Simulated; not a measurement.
**HfRh$_{3}$: all-electron results**

```yaml
crystal:
  lattice:
    - [3.91100, 0.00000, 0.00000]
    - [0.00000, 3.91100, 0.00000]
    - [0.00000, 0.00000, 3.91100]
  atoms:
    - { symbol: Hf, position: [0.00000, 0.00000, 0.00000] }
    - { symbol: Rh, position: [0.00000, 0.50000, 0.50000] }
    - { symbol: Rh, position: [0.50000, 0.00000, 0.50000] }
    - { symbol: Rh, position: [0.50000, 0.50000, 0.00000] }
```

Atoms are numbered in the order listed.

The conventional cell has a = 3.911 Å, b = 3.911 Å, c = 3.911 Å, α = 90.00°, β = 90.00°, γ = 90.00°. Hf (atom 1) is surrounded by 12 Rh at 2.77 Å. Rh (atom 2) is surrounded by 4 Hf at 2.77 Å and 8 Rh at 2.77 Å.

The geometry is COD entry 1537856, unchecked; take it as a test cell.

Spin polarisation is left out, and whether a magnetic state lies lower isn't shown here.

Spin–orbit coupling is left out, though it moves levels of the heavy atoms by tenths of an eV or more.

Methods: DFT, PBEsol, all-electron LAPW, scalar-relativistic; DFT, PBEsol, PAW with the program's default frozen-core files, scalar-relativistic.

For LAPW: a Γ-centred 9×9×9 k mesh, Fermi–Dirac smearing of 0.05 eV, basis error target 0.5 meV/atom, no spin polarisation. PAW takes a cutoff of 420 eV at this cell (files made with PBE, cores remade for this functional). The runs share mesh, smearing and spin set-up. Values come from LAPW unless marked.

```
Bader charges (from the PAW run)                  : Hf1 +1.65, Rh2 -0.55 e
Density of states at the Fermi level (0.2 eV bin) : 3.61 states/eV per cell
Volume per atom                                   : 14.96 Å³
```

Q: Give the computed value. Pressure at this cell.

A: -2.99 GPa.

Q: Band gap: what does the calculation give?

A: none: with an odd electron count and no spin polarisation the bands can't all be full, a metal in this set-up (in compounds, spin order or a distortion in a larger cell can open a gap).

Q: Löwdin charges (with 0.32 e of the cell spilling out of the atomic basis, so their sizes and signs hang on that basis): what does the calculation give?

A: Hf1 0.16, Rh2 0.05 e.

Of two timed runs behind this (inputs of 4 atoms), the shorter took 31 s of wall time and the longer 3.6 min, on one thread of Arm Neoverse V1. Launch command: `dft run input.yaml --threads 1 --pin off --max-ram 4096MiB --backend cpu --events-out ev --progress --plain --runs-dir out`. The hosts were shared, so the times are rough. The program was a development build.
